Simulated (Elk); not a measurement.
# Changing the Hamiltonian for RbBr

```
Rb Br
1.0
     4.12608    0.00000    0.00000
     0.00000    4.12608    0.00000
     0.00000    0.00000    4.12608
Rb Br
1 1
Direct
  0.00000 0.00000 0.00000
  0.50000 0.50000 0.50000
```

Atom numbers follow the list: Rb1, Br2.

The cell is the one relaxed in the Materials Project (mp-23303), not relaxed further here; entries there can be hypothetical.

These are results of DFT, PBE, all-electron APW+lo, Dirac cores, scalar-relativistic bands (Elk 11.2.3 with local patches), not measurements.

The runs use a Γ-centred 6×6×6 k mesh, Fermi–Dirac smearing of 0.0272 eV, R·Kmax = 8 on the mean sphere radius, lmax = 10, no spin polarisation; local orbitals for empty d or f shells were added to the species files; no run of a second program bears this one out, and levels, gaps and moments can depend on Elk's basis and start.

Sphere radii are held at Rb 2.60, Br 2.40 bohr in all runs.

| run | gap on the k mesh (eV) | sphere charge Rb1 (e) | sphere charge Br2 (e) |
| --- | --- | --- | --- |
| base (PBE) | 4.10 | 35.397 | 33.524 |
| spin-orbit coupling on | 4.07 | 35.396 | 33.523 |
| TB-mBJ exchange potential | 6.26 | 35.473 | 33.668 |
| TB-mBJ exchange potential and spin-orbit coupling | 6.22 | 35.473 | 33.667 |

TB-mBJ is a potential without an energy functional, made for band gaps.

Cost: 4 timed runs behind this (inputs of 2 atoms) needed 50 to 97 s of wall time each, on one thread of Arm Neoverse V1 or Arm Neoverse V2. Launch command: `OMP_NUM_THREADS=1 elk`. The hosts were shared with other jobs.
